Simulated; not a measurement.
Computed with DFT PBE, scalar-relativistic, plane waves, PAW. Settings: cutoff 420 eV, Γ-centred meshes spaced at most about 0.3 Å⁻¹, and about 0.25 Å⁻¹ or finer for metals (2π included), Gaussian smearing. Spin is collinear in cells that carry moments; the others ran without spin or lost their moments.

All energies are static (0 K, no zero-point motion).

Two relaxed structures of CoPdO2:

A. (no moments)

Space group R-3m:H (No. 166). a = 2.862 Å, b = 2.862 Å, c = 17.837 Å, α = 90.00°, β = 90.00°, γ = 120.00°
| atom | site | symmetry | x | y | z |
| --- | --- | --- | --- | --- | --- |
| Co | 3b | -3m | 0.3333 | 0.6667 | 0.1667 |
| Pd | 3a | -3m | 0.0000 | 0.0000 | 0.0000 |
| O | 6c | 3m | 0.0000 | 0.0000 | 0.1128 |

B. (parallel moments up to 0.2 μB)

Space group R-3m:H (No. 166). a = 2.779 Å, b = 2.779 Å, c = 19.329 Å, α = 90.00°, β = 90.00°, γ = 120.00°
| atom | site | symmetry | x | y | z |
| --- | --- | --- | --- | --- | --- |
| Co | 3a | -3m | 0.0000 | 0.0000 | 0.0000 |
| Pd | 3b | -3m | 0.3333 | 0.6667 | 0.1667 |
| O | 6c | 3m | 0.6667 | 0.3333 | 0.0517 |

Question: Which form is favoured at zero pressure, and by what margin per atom?

Answer: A is lower, by 0.35 eV/atom. A has the delafossite type, space group R-3m (No. 166), 10.5 Å³/atom and no gap on its mesh; B has the layered alpha-NaFeO2 type, space group R-3m (No. 166), 10.8 Å³/atom and no gap. Counting O atoms around Co and Pd (those within 1.25 times the shortest such distance or 1.15 times the sum of covalent radii; the shortest distance is added where it is long for a bond), A has Co 6, Pd 2 and B has Co 6, Pd 6 from 2.7 Å. Their magnetic states differ too. In A, Co is surrounded by 6 O at 1.91 Å; around Pd lie 2 O at 2.01 Å; O has 3 Co at 1.91 Å and 1 Pd at 2.01 Å. In B, around Co lie 6 O at 1.89 Å; around Pd lie 6 O at 2.74 Å and 6 Pd at 2.78 Å; O is surrounded by 3 Co at 1.89 Å, 3 O at 2.56 Å and 3 Pd at 2.74 Å. Origin: A, reached from a cell as deposited in COD; B, invented.

In R-3m at 10.5 Å³/atom an odd number of electrons in the primitive cell allows no gap without spin; a larger cell or a magnetic state could open one. A magnetic state wasn't ruled out in cells without spin, among them R-3m at 10.5 Å³/atom. No Hubbard U is applied to the 3d shell of Co. The magnetic state reached may not be the lowest. Cells relaxed within their symmetry can be saddle points. Some structure types and database cells were kept out of the candidates from the start, so a known form may be missing.
